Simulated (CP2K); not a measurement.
Crystal: CsI.

```
Cs I
1.0
     5.52262    0.00000    0.00000
     2.76131    4.78273    0.00000
     2.76131    1.59424    4.50920
Cs I
1 1
Cartesian
  0.0000 0.0000 0.0000
  5.5226 3.1885 2.2546
```

The cell comes from a database or a generator and needn't be the stable form of this composition.

Base run:

| Property | Result |
| --- | --- |
| Program | CP2K 2026.2 |
| Functional | WC |
| Potentials or basis | POTENTIAL_UZH Cs GTH-PBE-q9, I GTH-PBE-q7; TZVP-MOLOPT-PBE-GTH basis |
| Density cutoff | 9184 eV |
| k mesh | 6 × 6 × 6 |
| Occupations | fermi-dirac, width 0.05 eV |
| Spin | no spin polarisation |

Its results: band gap on the k mesh 3.80 eV, direct; pressure -0.2 GPa.

Problem. After a change of settings the same cell gave: band gap on the k mesh 3.67 eV, direct; pressure -0.2 GPa. Which change was it?
A. functional from WC to rev-vdW-DF2
B. functional from WC to LDA
C. functional from WC to HLE17
D. functional from WC to PW91

Solution. A.

Caveats: the potentials were made for another functional, which shifts forces and pressure; spin-orbit coupling is left out, which moves the levels of the heavy elements; the basis of atomic orbitals isn't converged, which shifts pressures, moduli and gaps.

Cost: 7 timed runs behind this (inputs of 2 atoms) needed 21 to 94 s of wall time each (median 29 s), on one thread of Arm Neoverse V1. Among them: LDA band structure, 21 s; PW91 single point, 29 s; WC single point, 32 s; HLE17 band structure, 94 s. Each time covers all that its run computed. The hosts were shared with other jobs, which can slow a run.
